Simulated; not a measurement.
Crystal: ErAl2Ge2.

```
Er Ge Al
1.0
     4.22224    0.00000    0.00000
    -2.11112    3.65657    0.00000
     0.00000    0.00000    6.56608
Er Ge Al
1 2 2
Cartesian
  0.0000 0.0000 0.0000
  0.0000 2.4377 1.6853
  2.1111 1.2189 4.8808
  0.0000 2.4377 4.2412
  2.1111 1.2189 2.3249
```

The cell is a database's computed one.

Alike in all runs: program unnamed; functional PBEsol; potentials or basis built-in PAW; cutoff 420 eV (not typed: the program's choice for these potentials); k mesh 7 × 7 × 4; occupations fermi-dirac, width 0.05 eV.

The same cell was started in several ways:

```csv
start,free energy over the lowest (meV/atom),net moment (μB),site or absolute moments (μB),gap
no spin polarisation,228.3,-,-,none (metal or under the smearing width)
"collinear spin, ferromagnetic start of up to 4.5 μB",0.0,2.42,Er +2.45; Ge -0.00; Al -0.00,none (metal or under the smearing width)
"collinear spin, ferromagnetic start of up to 3 μB",0.0,2.42,Er +2.45; Ge -0.00; Al -0.00,none (metal or under the smearing width)
"collinear spin, random start of up to 1.94 μB",0.0,2.42,Er +2.45; Ge -0.00; Al -0.00,none (metal or under the smearing width)
```

Allowing spin polarisation gains 228 meV/atom. A still lower state may exist.

Caveats: without U or exact exchange the f levels are misplaced, which can close gaps and shift moments and volumes; the magnetic or orbital state may not be the lowest (some runs); spin-orbit coupling is left out, which moves the levels of the heavy elements (some runs).

Time and hardware: 4 timed runs behind this (PBEsol single point; inputs of 5 atoms) took 5.8 s to 4.6 min of wall time each, on 2 threads of Arm Neoverse V1. Launch command: `dft run input.yaml --threads 2 --pin off --max-ram 5632MiB --backend cpu --events-out ev --progress --plain --runs-dir out`. The hosts were shared, so the times are rough. The program was a development build.
